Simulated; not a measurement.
Crystal: Ta2O5.

```
Ta O
1.0
     3.84141    0.00000    0.00000
     0.00000    3.86272    0.00000
    -1.81894    0.00000    6.52896
Ta O
2 5
Direct
  0.35047 0.00000 0.20869
  0.64953 0.00000 0.79131
  0.50000 0.00000 0.50000
  0.81024 0.00000 0.12938
  0.18976 0.00000 0.87062
  0.33788 0.50000 0.20167
  0.66212 0.50000 0.79833
```

The cell comes from a database or a generator and needn't be the stable form of this composition.

| Quantity | Value |
| --- | --- |
| Program | unnamed code |
| Task | relaxation of cell and atoms |
| Functional | RPBE |
| Dispersion | D3(BJ) |
| Potentials or basis | built-in PAW |
| Cutoff | 420 eV (not typed: the program's choice for these potentials) |
| k mesh | 7 × 7 × 4 |
| Occupations | fermi-dirac, width 0.05 eV |
| Spin | no spin polarisation |

At the start: volume 13.84 Å³/atom.

Q: Where does the relaxation end?

A: It ends after 8 steps and the volume is 13.63 Å³/atom (-1.5 %); space group Cmmm (No. 65, to 0.05 Å).

The path:
```tsv
step	energy change (eV)	largest force (eV/Å)	volume (Å³)
1	0.0000	0.5298	96.88
2	-0.0321	0.0445	95.22
3	-0.0330	0.0325	95.42
4	-0.0339	0.0768	95.42
5	-0.0339	0.0040	95.47
6	-0.0299	0.0043	95.47
7	-0.0301	0.0015	95.43
8	-0.0299	0.0015	95.43
```

Final structure:
```cif
data_structure
_symmetry_space_group_name_H-M 'P 1'
_symmetry_Int_Tables_number 1
_cell_length_a 3.8443
_cell_length_b 3.8517
_cell_length_c 6.7218
_cell_angle_alpha 90.000
_cell_angle_beta 106.501
_cell_angle_gamma 90.000
_cell_volume 95.43
loop_
_atom_site_label
_atom_site_type_symbol
_atom_site_fract_x
_atom_site_fract_y
_atom_site_fract_z
_atom_site_occupancy
Ta1 Ta 0.35211 0.00000 0.20508 1
Ta2 Ta 0.64789 0.00000 0.79492 1
O1 O 0.50000 0.00000 0.50000 1
O2 O 0.81560 0.00000 0.13229 1
O3 O 0.18440 0.00000 0.86771 1
O4 O 0.34550 0.50000 0.19434 1
O5 O 0.65450 0.50000 0.80566 1
```

Caveat: the plane-wave basis is chosen anew once the cell has moved, so the energies of steps on either side of that aren't comparable; the pressure holds a Pulay correction of +0.6 GPa for the finite cutoff; the PAW data sets come from PBE, with cores solved anew for the run's functional, which leaves a small shift of forces and pressure.

Cost: the RPBE+D3(BJ) cell relaxation behind this (7 atoms in its input) took 26 s on 4 threads of Arm Neoverse V2, with a peak memory of 0.49 GiB. Launch command: `dft run input.yaml --threads 4 --pin off --max-ram 11264MiB --backend cpu --events-out ev --progress --plain --runs-dir out`. The host was shared, so the time is rough. The program was a development build.
